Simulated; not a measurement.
AlP: C interstitial

Level of theory: DFT PBE, scalar-relativistic, plane waves, PAW. (420 eV cutoff, 2×2×2 k-mesh, Gaussian smearing of 0.01 eV, collinear spin in charge +1 alone)

Host crystal, relaxed:

```yaml
crystal:
  lattice:
    - [0.00000, 2.75367, 2.75367]
    - [2.75367, 0.00000, 2.75367]
    - [2.75367, 2.75367, 0.00000]
  atoms:
    - { symbol: Al, position: [0.00000, 0.00000, 0.00000] }
    - { symbol: P, position: [0.75000, 0.75000, 0.75000] }
```

Supercell of 16 atoms, rows in host cell vectors: 0 -2 2; 0 0 2; -2 0 2. Atoms relax at the host's cell, keeping the symmetry that the supercell leaves at the site. The cell is small, so energies carry finite-size errors of tenths of an eV. The host's Kohn–Sham gap is 1.63 eV. Atoms are taken from and returned to the elements' standard states. Charged cells are corrected for image charges with the computed static dielectric tensor (mean 10.4) and aligned with the host's potential at far atoms (alignment terms reach 0.18 eV; the program doubts the alignment in some charges, where it is up to 0.18 eV). No band-filling term is added, and the Fermi level counts from the host's valence band top.

Starting moments were lost in some runs.

Defect: C interstitial set at (0.250, 0.250, 0.250) of the host cell. Before relaxation its nearest neighbours are 4 Al at 2.38 Å, 6 P at 2.75 Å.

```json
{"charge": "+2", "E_f at the valence band top (eV)": "5.88", "over the neutral state (eV)": "0.18", "moment (μB)": "0.00", "largest move (Å)": "0.05", "atoms near the site": "4 Al at 2.38 Å, 6 P at 2.77 Å"}
{"charge": "+1", "E_f at the valence band top (eV)": "5.08", "over the neutral state (eV)": "-0.62", "moment (μB)": "0.00", "largest move (Å)": "0.03", "atoms near the site": "4 Al at 2.38 Å, 6 P at 2.77 Å"}
{"charge": "0", "E_f at the valence band top (eV)": "5.70", "over the neutral state (eV)": "0.00", "moment (μB)": "0.00", "largest move (Å)": "0.06", "atoms near the site": "4 Al at 2.33 Å, 6 P at 2.79 Å"}
```

Among the charges computed the stable one is +1 at the valence band top, changing to 0 at 0.62 eV. In charge +2, +1, 0 the cell has partly filled bands: a level of the defect may be part filled, the carrier may sit in the host's bands, or levels may cross between the k points, so transitions that involve it are doubtful. Other sites of the defect weren't tried.

Timing: 7 of the runs behind this needed 0.93 to 10 s of wall time each (median 4.5 s), on 1 to 4 threads of Arm Neoverse V1 (where recorded). Of these: PBE single point (16 atoms), 0.93 s on 4 threads; PBE relaxation (3 runs, 17 atoms), 4.5 to 10 s each on 4 threads. Launch command of the longest: `dft run input.yaml --threads 4 --pin off --max-ram 10240MiB --backend cpu --events-out ev --progress --plain --runs-dir out`. This isn't a like-for-like benchmark. Some machines were shared with other jobs. The program was a development build.
